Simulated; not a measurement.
CoTe2 (Mattagamite):

```
Te Co
1.0
     5.30100    0.00000    0.00000
     0.00000    6.29800    0.00000
     0.00000    0.00000    3.88200
Te Co
4 2
Direct
  0.72000 0.14000 0.50000
  0.78000 0.64000 0.00000
  0.28000 0.86000 0.50000
  0.22000 0.36000 0.00000
  0.50000 0.50000 0.50000
  0.00000 0.00000 0.00000
```

Base run:

* Program: an electronic-structure code
* Functional: PBE
* Potentials or basis: built-in PAW
* Cutoff: 420 eV (not typed: the program's choice for these potentials)
* k mesh: 5 × 4 × 7
* Occupations: gaussian, width 0.012 eV
* Spin: collinear spin, ferromagnetic start
* Starting moments: [0.0, 0.0, 0.0, 0.0, 2.0, 2.0] μB

Its results: band gap on the k mesh none (metal or under the smearing width); pressure 2.0 GPa; net moment 1.39 μB per cell; site moments Te +0.01; Co +0.65 μB; largest force 0.341 eV/Å.

Task: The run is repeated on the same cell with these changes: functional from PBE to BLYP; occupations from gaussian, width 0.012 eV to fermi-dirac, width 0.05 eV. What comes out?

Result: Band gap on the k mesh none (metal or under the smearing width); pressure 8.6 GPa; net moment 1.00 μB per cell; site moments Te +0.01; Co +0.47 μB; largest force 0.292 eV/Å.

Caveats: spin-orbit coupling is left out, which moves the levels of the heavy elements (some runs); the PAW data sets come from PBE, with cores solved anew for the run's functional, which leaves a small shift of forces and pressure (some runs).

Wall time of the runs with 6 atoms in the input: PBE single point, 18 s; BLYP band structure, 63 s. They ran on 2 threads of Intel Xeon Platinum 8488C (Sapphire Rapids). Launch command: `dft run input.yaml --threads 2 --pin off --max-ram 5632MiB --backend cpu --events-out ev --progress --plain --runs-dir out`. The times give a sense of scale, and aren't a controlled comparison. The hosts were shared, so the times are rough. The program was a development build.
